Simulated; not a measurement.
## MgSe: what symmetry allows forces and stress to be

```yaml
crystal:
  lattice:
    - [0.00371, 3.03116, 3.01456]
    - [2.95889, 0.05938, 2.95889]
    - [3.01456, 3.03116, 0.00371]
  atoms:
    - { symbol: Mg, position: [0.99464, 0.97045, 0.99464] }
    - { symbol: Se, position: [0.25536, 0.27955, 0.25536] }
```

Level of theory: DFT PBE, scalar-relativistic, plane waves, PAW.

Plane waves to 420 eV, a k mesh through Γ of 8×8×8 on the computed 2-atom cell and Gaussian smearing (0.02 eV); no spin polarisation.

This distorted cell has space group Cm, with 2 operations.

**Question.** Without a calculation: in which directions can each atom feel a force?

**Answer.** A force must be left unchanged by every operation that keeps its atom in place, so it lies in the space that those operations leave fixed. Atoms that the group maps onto each other feel forces of one size.
```
atom site symmetry operations at the site equivalent to atom allowed force (Cartesian)
 Mg1              m                       2                   1  in the plane normal to (-0.71, 0.00, 0.71)
 Se2              m                       2                   2  in the plane normal to (-0.71, 0.00, 0.71)
```

That leaves 4 independent force components of 6, tied by 2 conditions that the forces sum to zero, so 2 remain. A relaxation in this cell that keeps the symmetry moves the atoms in these directions alone.

**Question.** And the stress tensor?

**Answer.** It must be invariant under the point group, which leaves 4 independent components: xx = zz, yz = xy.

**Question.** Do the computed values obey this?

**Answer.** Yes. Forces (eV/Å):
```
Mg1  1.049 -0.582  1.049
Se2 -1.049  0.582 -1.049
```

Stress (GPa, compression positive, xx yy zz yz xz xy): 1.83 3.17 1.83 -4.28 1.69 -4.28. The program imposes the same operations on density, forces and stress, so this confirms the analysis and is no independent test of the calculation.

This zinc-blende form isn't the usual stable structure of the compound.

The PBE single point behind this (2 atoms in its input) needed 20 s on one thread (processor not recorded). Launch command: `dft run input.yaml --threads 1 --pin off --max-ram 1331MiB --backend cpu --events-out ev --progress --plain --runs-dir out`. The program was a development build.
